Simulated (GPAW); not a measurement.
The system is In2Au.

```
CELL_PARAMETERS angstrom
0.00000 3.25100 3.25100
3.25100 0.00000 3.25100
3.25100 3.25100 0.00000
ATOMIC_POSITIONS crystal
Au 0.00000 0.00000 0.00000
In 0.75000 0.75000 0.75000
In 0.25000 0.25000 0.25000
```

Base run:

```yaml
Program: GPAW 26.7.0
Functional: LDA
Potentials_or_basis: the program's PAW data sets (release 1.2.1) made for this functional
Cutoff: 600 eV
Basis: pw
k_mesh: 7 × 7 × 7
Occupations: fermi-dirac, width 0.05 eV
Spin: no spin polarisation
```

Its results: pressure -1.1 GPa.

The run is repeated on the same cell with these changes: cutoff from 600 eV to 450 eV; k mesh from 7 × 7 × 7 to 6 × 6 × 6. What comes out?

Pressure -3.0 GPa.

Caveats: with these Cu and Au data sets, volumes or pressures lay over 1.5 % or 2 GPa off other programs in two to four cells of ten; the cutoff is short for stress and forces, so pressures can be off by a GPa or more (some runs).

Not every run made on this cell is shown here.

Wall time of the runs with 3 atoms in the input: LDA single point, 13 s; LDA band structure, 1.7 min. They ran on one thread of Arm Neoverse V2. This isn't a like-for-like benchmark. The hosts were shared with other jobs.
